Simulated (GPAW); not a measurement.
Runs of GPAW 26.7.0 on Ag. The structure is hexagonal, space group P6_3/mmc (No. 194). Conventional cell: a = 2.930 Å, b = 2.930 Å, c = 4.790 Å, α = 90.00°, β = 90.00°, γ = 120.00°. Ag (site symmetry -6m2) has 12 Ag at 2.93 Å as nearest neighbours. This isn't the form of Ag at room conditions, which is fcc.

| task | level | potentials or basis | cell | k mesh | band path | band points | optimizer | fmax | max steps | gap on the mesh (eV) | pressure (GPa) | relaxed volume (Å³/atom) |
| --- | --- | --- | --- | --- | --- | --- | --- | --- | --- | --- | --- | --- |
| band structure | LDA | the program's PAW data sets (release 1.2.1) made for this functional, pw | as given | 8 × 8 × 5 | GMKGALHA,LM,KH | 60 | - | - | - | - | -10.2 | - |
| relaxation of cell and atoms | PBEsol+D3(BJ)+ATM | PAW data sets generated in the run's folder for this functional, pw | relaxed | 8 × 8 × 4 | - | - | BFGS | 0.02 eV/Å | 60 | none | 0.1 | (b) |
| band structure | PBEsol | PAW data sets generated in the run's folder for this functional, pw | as given | 8 × 8 × 5 | GMKGALHA,LM,KH | 60 | - | - | - | - | -5.9 | - |
| relaxation of cell and atoms | PBEsol+D3(BJ) | PAW data sets generated in the run's folder for this functional, pw | relaxed | 8 × 8 × 4 | - | - | BFGS | 0.02 eV/Å | 60 | none | 0.1 | (a) |
| relaxation of cell and atoms | PBEsol | PAW data sets generated in the run's folder for this functional, pw | relaxed | 8 × 8 × 4 | - | - | BFGS | 0.02 eV/Å | 60 | none | 0.0 | 16.77 |

Alike in all rows: no spin polarisation; cutoff (eV) 600; smearing fermi-dirac 0.05 eV.

Estimate the missing entries.

(a) 16.02; (b) 16.19.

Caveats: the real-space grid changes only in steps as the cell moves (some runs); pairwise dispersion overbinds metals, which lowers pressure and volume (some runs).

A k mesh can miss the band edges, and the runs leave out spin-orbit coupling on Ag.

A gap of «none» marks a metal or a gap under the smearing width.

Not every run made on this cell is shown here.

Timing: 5 timed runs behind this (inputs of 2 atoms) took 53 s to 2 min of wall time each (median 85 s), on one thread of Arm Neoverse V1 or Intel Xeon Platinum 8559C (Emerald Rapids). Of these: LDA band structure, 53 s; PBEsol band structure, 57 s; PBEsol cell relaxation, 85 s; PBEsol+D3(BJ) cell relaxation, 1.9 min. Each time covers all that its run computed. The hosts were shared with other jobs.
